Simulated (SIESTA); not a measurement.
LaSb in SIESTA: the effect of functional

Crystal: LaSb.

```
CELL_PARAMETERS angstrom
0.00000 3.24500 3.24500
3.24500 0.00000 3.24500
3.24500 3.24500 0.00000
ATOMIC_POSITIONS crystal
La 0.00000 0.00000 0.00000
Sb 0.50000 0.50000 0.50000
```

Alike in all runs:

- Program: SIESTA 5.4.2
- Task: band structure
- Basis: DZP (energy shift 0.003 Ry; two zetas on semicore shells)
- Grid cutoff: 800 Ry
- Energy shift: 0.003 Ry
- k mesh: 7 × 7 × 7
- Occupations: fermi-dirac, width 0.05 eV
- Spin: no spin polarisation

Q: One run gave: pressure 5.3 GPa. Which functional did it use?
A. BLYP
B. AM05
C. vdW-DF-cx

A: A.

```tsv
functional	potentials or basis	pressure (GPa)
AM05	PseudoDojo 0.4 standard (PBEsol files)	-0.1
BLYP	PseudoDojo 0.4 standard (PBE files)	5.3
vdW-DF-cx	PseudoDojo 0.4 standard (PBE files)	0.2
```

Caveats: the potentials were made for another functional, which shifts forces and pressure; the basis of atomic orbitals isn't converged, which shifts pressures, moduli and gaps.

Wall-clock times with 2 atoms in the input: BLYP band structure, 54 s; AM05 band structure, 55 s; vdW-DF-cx band structure, 81 s. They ran on one thread of Arm Neoverse V2. Launch command of the longest: `siesta LaSb.fdf > LaSb.out 2>&1`. This isn't a like-for-like benchmark. The hosts were shared with other jobs.
